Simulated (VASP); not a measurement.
## TiRh under changes of volume

One of the cells (14.432 Å³/atom); the others are scaled copies at fixed shape and fractional positions:

```xyz
2
Lattice="2.9083 0.0000 0.0000 0.0000 2.9083 0.0000 0.0000 0.0000 3.4127" Properties=species:S:1:pos:R:3 pbc="T T T"
Rh    0.0000    0.0000    3.4127
Ti    1.4541    1.4541    1.7063
```

```yaml
Program: VASP 6.6.1
Functional: PBEsol
Potentials_or_basis: VASP PAW PBE potentials, release 64 (Rh_pv, Ti_sv)
Cutoff: 520 eV
k_mesh: 8 × 8 × 8
Occupations: fermi-dirac, width 0.05 eV
Spin: no spin polarisation
```

```tsv
volume (Å³/atom)	energy over the lowest point (meV/atom)	pressure (GPa)
13.855	?	?
14.144	4.18	4.5
14.432	0.00	0.0
14.721	3.40	-3.9
15.009	13.61	-7.5
```

Question: What does the run at 13.855 Å³/atom give?

Answer: Energy over the lowest point 16.80 meV/atom; pressure 9.4 GPa.

Worked out: A Birch-Murnaghan fit of order 2 (a polynomial in V^(-2/3)) to the other rows has its minimum at 14.44 Å³/atom with B0 = V·E''(V) = 209 GPa at fixed shape and positions, which overstates the stiffness. It gives 16.75 meV/atom at 13.855 Å³/atom, against the run's 16.80, and -dE/dV = 9.5 GPa, against 9.4.

Energies are extrapolated to zero smearing.

Caveats: the PAW data sets were made with another functional, which shifts forces and pressure a little.

Run times: 5 timed runs behind this (PBEsol equation of state; inputs of 2 atoms) took 23 to 24 s of wall time each (median 24 s), on one MPI rank of AMD EPYC 9R45 (Zen 5). Launch command: `mpirun -np 1 vasp_std > vasp.out`. The hosts were shared with other jobs.
